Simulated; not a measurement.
Mo2C:

```
Mo C
1.0
     3.05605    0.00000    0.00000
    -1.52802    2.64662    0.00000
     0.00000    0.00000    4.63896
Mo C
2 1
Direct
  0.66667 0.33333 0.75023
  0.33333 0.66667 0.24977
  0.00000 0.00000 0.50000
```

The cell comes from a database or a generator and needn't be the stable form of this composition.

| Quantity | Value |
| --- | --- |
| Program | unnamed code |
| Task | relaxation of cell and atoms |
| Functional | PBEsol |
| Potentials or basis | built-in PAW |
| Cutoff | 420 eV (not typed: the program's choice for these potentials) |
| k mesh | 10 × 10 × 6 |
| Occupations | fermi-dirac, width 0.05 eV |
| Spin | no spin polarisation |

At the start: volume 12.51 Å³/atom.

Q: Where does the relaxation end?

A: It ends after 5 steps and the volume is 12.26 Å³/atom (-2.0 %); space group P-3m1 (No. 164, to 0.05 Å).

Step by step:
```
step  energy change (eV)  largest force (eV/Å)  volume (Å³)
   1              0.0000                0.1241        37.52
   2             -0.0153                0.0684        36.88
   3             -0.0158                0.0075        36.77
   4             -0.0159                0.0027        36.77
   5             -0.0152                0.0027        36.77
```

Final structure:
```xyz
3
Lattice="3.0256 0.0000 0.0000 -1.5128 2.6202 0.0000 0.0000 0.0000 4.6382" Properties=species:S:1:pos:R:3 pbc="T T T"
Mo    1.5128    0.8734    3.4832
Mo    0.0000    1.7468    1.1550
C     0.0000    0.0000    2.3191
```

Caveat: the plane-wave basis is chosen anew once the cell has moved, so the energies of steps on either side of that aren't comparable; the PAW data sets come from PBE, with cores solved anew for the run's functional, which leaves a small shift of forces and pressure.

Run time: the PBEsol cell relaxation behind this (3 atoms in its input) took 4.9 s on 2 threads of Intel Xeon 6975P-C (Granite Rapids), with a peak memory of 0.42 GiB. The command was `dft run input.yaml --threads 2 --pin off --max-ram 5632MiB --backend cpu --events-out ev --progress --plain --runs-dir out`. The host was shared with other jobs. The program was a development build.
